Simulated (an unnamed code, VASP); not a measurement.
MnAs in VASP and in the unnamed code

File INCAR:

```
SYSTEM = MnAs
ALGO = Normal
EDIFF = 1E-6
ENCUT = 520
GGA = PE
ISIF = 2
ISMEAR = 0
ISPIN = 2
LASPH = .True.
LCHARG = .False.
LMAXMIX = 4
LORBIT = 11
LREAL = .False.
LWAVE = .False.
MAGMOM = 4 0
NBANDS = 20
NELM = 150
PREC = Accurate
SIGMA = 0.1
```

The input KPOINTS:

```
k-points
0
Gamma
  6 6 6
  0 0 0
```

POSCAR

```
MnAs
1.0
    0.0000000000      2.9592602887      2.9592602887
    2.9592602887      0.0000000000      2.9592602887
    2.9592602887      2.9592602887      0.0000000000
Mn As
1 1
Direct
    0.0000000000      0.0000000000      0.0000000000
    0.7500000000      0.7500000000      0.7500000000
```

Input for the unnamed code:

```yaml
crystal:
  lattice:
    - [0.0, 2.9592602887, 2.9592602887]
    - [2.9592602887, 0.0, 2.9592602887]
    - [2.9592602887, 2.9592602887, 0.0]
  atoms:
    - { symbol: Mn, position: [0.0, 0.0, 0.0], spin: 4.0 }
    - { symbol: As, position: [0.75, 0.75, 0.75] }
basis:
  ecutwfc: 420
kpoints:
  mp_grid: { grid: [6, 6, 6] }
hamiltonian:
  xc: pbe
scf:
  occupations: { method: gaussian, width: 0.1 }
  lower_state_search: "off"
output:
  forces: true
  stress: true
  eigenvalues: true
  populations: true
magnetization:
  spin_polarized: true
```

Alike in both runs: task single point; functional PBE; k mesh 6 × 6 × 6; occupations gaussian, width 0.1 eV; collinear spin.

```csv
,VASP,unnamed code
version,VASP 6.6.1,unnamed code
potentials or method,"VASP PAW PBE potentials, release 64 (Mn_pv, As)","scalar-relativistic, plane waves, PAW"
plane-wave cutoff (eV),520,420
valence electrons in the cell,18,30
```

|  | VASP | unnamed code | unnamed code less VASP |
| --- | --- | --- | --- |
| gap on the k mesh at the Fermi level (eV) | none | none | - |
| pressure (GPa) | -5.1 | -5.1 | -0.06 |
| net moment per atom (μB) | 2.00 | 2.00 | 0.000 |
| size of the moment on the site where the two differ most (μB) | 3.93 | 3.86 | -0.069 |

Site moments also hang on the region over which each program counts them. A gap of «none» marks a metal or a gap that the smearing closes. The functional is the same, so the differences come from potentials, cutoffs and numerics. The two sets of potentials don't hold the same shells in valence.

Caveats: a cell with one magnetic atom can't hold antiferromagnetic order, which such compounds often take.
